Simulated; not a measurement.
# A vibration from a frozen displacement in Al$_{2}$O$_{3}$

Level of theory: DFT r2SCAN, scalar-relativistic, plane waves, PAW. Cutoff 500 eV, Γ-centred 6×6×6 k-points, Gaussian smearing of 0.05 eV. No spin polarisation. Energies are free energies at this smearing, counted from the undisturbed cell; pressure is positive in compression.

Zero of the scan (relaxed at this level; this form isn't the usual structure):

```xyz
10
Lattice="2.4009 1.3862 4.4684 -2.4009 1.3862 4.4684 0.0000 -2.7723 4.4684" Properties=species:S:1:pos:R:3 pbc="T T T"
Al    0.0000    0.0000    0.0000
Al    0.0000    0.0000    6.7027
Al    0.0000    0.0000    9.2933
Al    0.0000    0.0000    4.1120
O     0.6930   -1.2992    5.4717
O     1.4716   -0.0495    7.9336
O    -0.7786   -1.2497    7.9336
O     0.7786    1.2497    5.4717
O    -1.4716    0.0495    5.4717
O    -0.6930    1.2992    7.9336
```

Every O atom is moved by x along the Cartesian unit vector (0.934, -0.048, -0.354); the cell and all other atoms stay fixed. The cell's volume is 89.23 Å³; the moved atoms weigh 95.994 u together and the others 107.926 u. Some rows repeat others by symmetry and weren't run.

```
  x (Å)  ΔE (meV/cell) total force on the moved atoms along the move (eV/Å) pressure (GPa)
-0.5000       10341.50                                               60.0960         50.0085
-0.4375        7117.07                                               43.9212         36.0872
-0.3750        4762.95                                               32.0048         25.2425
-0.2500        1829.27                                               16.3652         10.4400
-0.1250         418.16                                                6.8920          2.5063
 0.0000           0.00                                                0.0000          0.0054
 0.1250         418.16                                               -6.8920          2.5063
 0.2500        1829.27                                              -16.3652         10.4400
 0.3750        4762.95                                              -32.0048         25.2425
 0.4375        7117.07                                              -43.9212         36.0872
 0.5000       10341.50                                              -60.0960         50.0085
```

What frequency belongs to this motion?

The force constant is k = −dF/dx = 55.136 eV/Å², from the parabola through x = -0.1250, 0 and 0.1250. In every cell the moved atoms swing against the rest, so the mass is μ = m₁m₂/(m₁ + m₂) = 50.805 u, and ν̃ = 521.5 cm⁻¹ × √(|k|/μ) = 543 cm⁻¹. Steps this long are already anharmonic: the energies of the same points give k = 53.524 eV/Å², so the harmonic k is uncertain by that gap or more. The pattern needn't be a normal mode: ν̃² is then a weighted mean of the squared nonzero frequencies at the zone centre of this cell, taken without macroscopic field, so it lies between the lowest and the highest of them.

How far does the harmonic law reach?

At x = -0.500 Å, kx²/2 = 6892.00 meV against the computed 10341.50 meV (+50.1 %): the well stiffens in this direction at large amplitude.

The pressure changes with x². What does that say about the frequency under compression?

With E = k(V)x²/2, k ∝ V^(−2γ) and x scaling with the cell as V^(1/3), P − P0 = −∂E/∂V = (2γ − 2/3) ΔE/V. At x = 0.2500 Å, V(P − P0) = 89.23 × 10.43457 / 160.2 eV = 5811.23 meV and ΔE = 1829.27 meV, so γ = 1/3 + V(P − P0)/(2ΔE) = 1.92. This is the Grüneisen parameter of the motion under uniform scaling of the cell: shrinking the cell evenly by 1 % in volume raises the frequency by about 1.92 %.

Time and hardware: 6 of the runs behind this (r2SCAN single point; inputs of 10 atoms) needed 9.8 to 62 s of wall time each (median 47 s), on 2 threads of Arm Neoverse V1 or Arm Neoverse V2. Launch command: `dft run input.yaml --threads 2 --pin off --max-ram 5120MiB --backend cpu --events-out ev --progress --plain --runs-dir out`. The hosts were shared, and the program was a development build.
